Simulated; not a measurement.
Set up this calculation, as the native input.

* Task: band structure
* Functional: r2SCAN
* Potentials or basis: built-in PAW
* Cutoff: 500 eV (not typed: the program's choice for these potentials)
* k mesh: 4 × 4 × 4
* Occupations: fermi-dirac, width 0.05 eV
* Spin: no spin polarisation
* Path: [["G", "X", "S", "Y", "G", "Z", "U", "R", "T", "Z"], ["Y", "T"], ["U", "X"], ["S", "R"]]
* Points for each segment of the path: 10

The system is ZrO2.

```
Zr O
1.0
     5.26000    0.00000    0.00000
     0.00000    5.06800    0.00000
     0.00000    0.00000    5.07700
Zr O
4 8
Direct
  0.53000 0.73300 0.25000
  0.47000 0.26700 0.75000
  0.03000 0.26700 0.25000
  0.97000 0.73300 0.75000
  0.72900 0.46300 0.50000
  0.27100 0.53700 0.00000
  0.22900 0.53700 0.50000
  0.77100 0.46300 0.00000
  0.86100 0.93200 0.39400
  0.13900 0.06800 0.89400
  0.36100 0.06800 0.39400
  0.63900 0.93200 0.89400
```

Measurements of this composition are mostly on another form, of space group No. 14.

The input as run:

input.yaml

```yaml
crystal:
  lattice:
    - [5.26, 0.0, 0.0]
    - [0.0, 5.068, 0.0]
    - [0.0, 0.0, 5.077]
  atoms:
    - { symbol: Zr, position: [0.53, 0.733, 0.25] }
    - { symbol: Zr, position: [0.47, 0.267, 0.75] }
    - { symbol: Zr, position: [0.03, 0.267, 0.25] }
    - { symbol: Zr, position: [0.97, 0.733, 0.75] }
    - { symbol: O, position: [0.729, 0.463, 0.5] }
    - { symbol: O, position: [0.271, 0.537, 0.0] }
    - { symbol: O, position: [0.229, 0.537, 0.5] }
    - { symbol: O, position: [0.771, 0.463, 0.0] }
    - { symbol: O, position: [0.861, 0.932, 0.394] }
    - { symbol: O, position: [0.139, 0.068, 0.894] }
    - { symbol: O, position: [0.361, 0.068, 0.394] }
    - { symbol: O, position: [0.639, 0.932, 0.894] }
hamiltonian:
  xc: r2scan
  pseudopotentials: { kind: paw }
kpoints:
  mp_grid: { grid: [4, 4, 4] }
  band_path:
    path:
      - [[0.0, 0.0, 0.0], [0.0, 0.5, 0.0], [0.0, 0.5, 0.5], [0.0, 0.0, 0.5], [0.0, 0.0, 0.0], [0.5, 0.0, 0.0], [0.5, 0.5, 0.0], [0.5, 0.5, 0.5], [0.5, 0.0, 0.5], [0.5, 0.0, 0.0]]
      - [[0.0, 0.0, 0.5], [0.5, 0.0, 0.5]]
      - [[0.5, 0.5, 0.0], [0.0, 0.5, 0.0]]
      - [[0.0, 0.5, 0.5], [0.5, 0.5, 0.5]]
    npoints: 10
scf:
  occupations: { method: fermi_dirac, width: 0.05 }
  n_extra_bands: 30
output:
  forces: true
  stress: true
  eigenvalues: true
  fatbands: false
```

Potentials or basis: built-in PAW.

The run is started by

```console
$ dft run input.yaml --threads 4 --pin off --max-ram 11264MiB --backend cpu --events-out ev --progress --plain --runs-dir out
```

It gave:

```yaml
Pressure: 2.5 GPa
Largest_force: 0.230 eV/Å
Band_gap_on_the_k_mesh: 4.40 eV, indirect (least direct gap 4.52 eV)
Band_gap_along_the_path: 4.40 eV, indirect (least direct gap 4.52 eV)
```

Caveat: the PAW data sets come from PBE, with cores solved anew for the run's functional, which leaves a small shift of forces and pressure.

Wall time 47 s on 4 threads of Arm Neoverse V2, on a shared host, peak memory 1.3 GiB.
